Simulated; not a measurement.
## YSi₂Ir₂: course of a relaxation

Level of theory: DFT PBEsol, scalar-relativistic, plane waves, PAW. Run with 420 eV cutoff, 10×10×4 k-mesh, Gaussian smearing of 0.10 eV, no spin polarisation.

What was changed: uniaxial strain along a, with b, c and atoms relaxed: +2.0 %.

Spin–orbit coupling is left out, which can shift energies with elements as heavy as these.

Command:

```bash
dft run input.yaml --threads 1 --pin off --max-ram 2560MiB --backend cpu --events-out ev --progress --plain --runs-dir out
```

Input:

```yaml
crystal:
  lattice:
    - [4.1180657624, 0.0, 0.0]
    - [0.0, 4.0171327781, 0.0]
    - [0.0, 0.0, 9.8594527478]
  atoms:
    - { symbol: "Y", position: [0.0, 0.0, 0.0] }
    - { symbol: "Y", position: [0.5, 0.5, 0.5] }
    - { symbol: Si, position: [0.0, 0.0, 0.3787390556] }
    - { symbol: Si, position: [0.5, 0.5, 0.1212609444] }
    - { symbol: Si, position: [0.5, 0.5, 0.8787390556] }
    - { symbol: Si, position: [0.0, 0.0, 0.6212609444] }
    - { symbol: Ir, position: [0.0, 0.5, 0.25] }
    - { symbol: Ir, position: [0.5, 0.0, 0.25] }
    - { symbol: Ir, position: [0.5, 0.0, 0.75] }
    - { symbol: Ir, position: [0.0, 0.5, 0.75] }
basis:
  ecutwfc: 420
kpoints:
  mp_grid: { grid: [10, 10, 4] }
hamiltonian:
  xc: pbesol
scf:
  occupations: { method: gaussian, width: 0.1 }
output:
  forces: true
  stress: true
  eigenvalues: true
relax:
  adjacent_minimum: "off"
  f_tol: 0.008
  max_steps: 40
  cell: { stress_tol: 0.015, fix: [a, angles] }
```

F is the free energy. Steps run on the plane waves of an earlier cell, but the last one, and at times one on the way, on a freshly chosen basis, so a repeated geometry can differ a little in energy. The held parts of the cell keep their stress, so P needn't end at zero.

Steps:

```
step F − F(1) (eV) largest force component (eV/Å) V (Å³/atom) P (GPa)
   1         0.0000                           0.104       16.310    -2.04
   2        -0.0024                           0.024       16.260    -1.35
   3        -0.0029                           0.010       16.288    -1.62
   4        -0.0029                           0.005       16.290    -1.66
   5        -0.0029                           0.000       16.290    -1.67
   6        -0.0028                           0.000       16.290    -1.67
```

Relaxed structure:

```xyz
10
Lattice="4.1181 0.0000 0.0000 0.0000 4.0113 0.0000 0.0000 0.0000 9.8615" Properties=species:S:1:pos:R:3 pbc="T T T"
Y     0.0000    0.0000    0.0000
Y     2.0590    2.0056    4.9308
Si    0.0000    0.0000    3.7311
Si    2.0590    2.0056    1.1997
Si    2.0590    2.0056    8.6618
Si    0.0000    0.0000    6.1304
Ir    0.0000    2.0056    2.4551
Ir    2.0590    0.0000    2.4756
Ir    2.0590    0.0000    7.3859
Ir    0.0000    2.0056    7.4064
```

Symmetry: Immm, No. 71, orthorhombic system. The conventional cell has a = 4.011 Å, b = 4.118 Å, c = 9.862 Å, α = 90.00°, β = 90.00°, γ = 90.00°. Y (site symmetry mmm) has 8 Si at 3.11 Å and 8 Ir at 3.17 to 3.22 Å as nearest neighbours. Around Si (site symmetry mm2) lie 4 Ir at 2.38 to 2.41 Å and 1 Si at 2.40 Å. Ir (site symmetry mm2) is surrounded by 4 Si at 2.38 to 2.41 Å.

The run converged. It took 7.4 min on 1 thread of Arm Neoverse V1 (shared host), peak memory 0.98 GiB.